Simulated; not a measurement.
VClO:

```
V Cl O
1.0
     3.30000    0.00000    0.00000
     0.00000    3.78000    0.00000
     0.00000    0.00000    7.91000
V Cl O
2 2 2
Cartesian
  1.6500 0.0000 7.0019
  0.0000 1.8900 0.9081
  0.0000 0.0000 5.3163
  1.6500 1.8900 2.5937
  0.0000 0.0000 0.3623
  1.6500 1.8900 7.5477
```

Base run:

| Quantity | Value |
| --- | --- |
| Program | unnamed code |
| Functional | PBEsol |
| Potentials or basis | built-in PAW |
| Cutoff | 420 eV (not typed: the program's choice for these potentials) |
| k mesh | 8 × 7 × 4 |
| Occupations | fermi-dirac, width 0.05 eV |
| Spin | no spin polarisation |

Its results: band gap on the k mesh none (metal or under the smearing width); pressure -6.5 GPa; largest force 0.667 eV/Å.

Q: The run is repeated on the same cell with these changes: spin from no spin polarisation to collinear spin, random start. What comes out?

A: Band gap on the k mesh none (metal or under the smearing width); pressure -2.8 GPa; net moment 4.00 μB per cell; site moments V +1.50; Cl -0.01; O -0.02 μB; largest force 0.290 eV/Å.

Caveats: semilocal functionals often make such compounds metallic where correlation or magnetic order opens a gap, which also shifts bond lengths; the PAW data sets come from PBE, with cores solved anew for the run's functional, which leaves a small shift of forces and pressure.

Timing: of two timed runs behind this (PBEsol single point; inputs of 6 atoms), the shorter took 4.7 s of wall time and the longer 50 s, on 2 threads of Arm Neoverse V2. Launch command: `dft run input.yaml --threads 2 --pin off --max-ram 5632MiB --backend cpu --events-out ev --progress --plain --runs-dir out`. The hosts were shared, so the times are rough. The program was a development build.
